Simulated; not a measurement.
Energy landscape near a ZnPd structure

Level of theory: DFT PBE, scalar-relativistic, plane waves, PAW.

Cutoff 420 eV; k points 12×12×10 on the computed 2-atom cell (Γ-centred); Gaussian smearing, width 0.10 eV; no spin polarisation.

Reference cell:

```
Zn Pd
1.0
     2.89914    0.00000    0.00000
     0.00000    2.89914    0.00000
     0.00000    0.00000    3.34600
Zn Pd
1 1
Direct
  0.50000 0.50000 0.50000
  0.00000 0.00000 0.00000
```

Each variant moves atoms of this cell by the vectors given, if any (Å), and then applies a symmetric strain (tensor components, Cartesian axes). The reference cell isn't relaxed at this level. Energies are per atom at zero smearing, counted from the lowest variant. Pressure is positive in compression.

1. strain (xx yy zz yz xz xy, %) 1.83 -0.17 4.72 -6.00 0.00 0.00; moves: Zn1 (0.000, -0.083, 0.055); Pd2 (0.000, 0.083, -0.055)
2. strain (xx yy zz yz xz xy, %) -0.80 -0.80 5.20 0.00 0.00 0.00
3. strain (xx yy zz yz xz xy, %) 5.10 5.10 3.07 2.00 2.00 1.24; moves: Zn1 (0.043, 0.043, 0.079); Pd2 (-0.043, -0.043, -0.079)

```tsv
result	ΔE (meV/atom)	P (GPa)	largest force (eV/Å)
A	92.0	-9.16	0.50
B	65.3	-1.12	0.38
C	0.0	-1.06	0.00
```

Q: Which variant gave which result?

A: A is 3, B is 1, C is 2. The pressure falls as the cell grows: from the smallest volume to the largest the variants are 2, 1, 3.

Cost: 3 timed runs behind this (PBE single point; inputs of 2 atoms) needed 5.4 to 13 s of wall time each, on one thread (processor not recorded). Launch command: `dft run input.yaml --threads 1 --pin off --max-ram 1331MiB --backend cpu --events-out ev --progress --plain --runs-dir out`. The program was a development build.
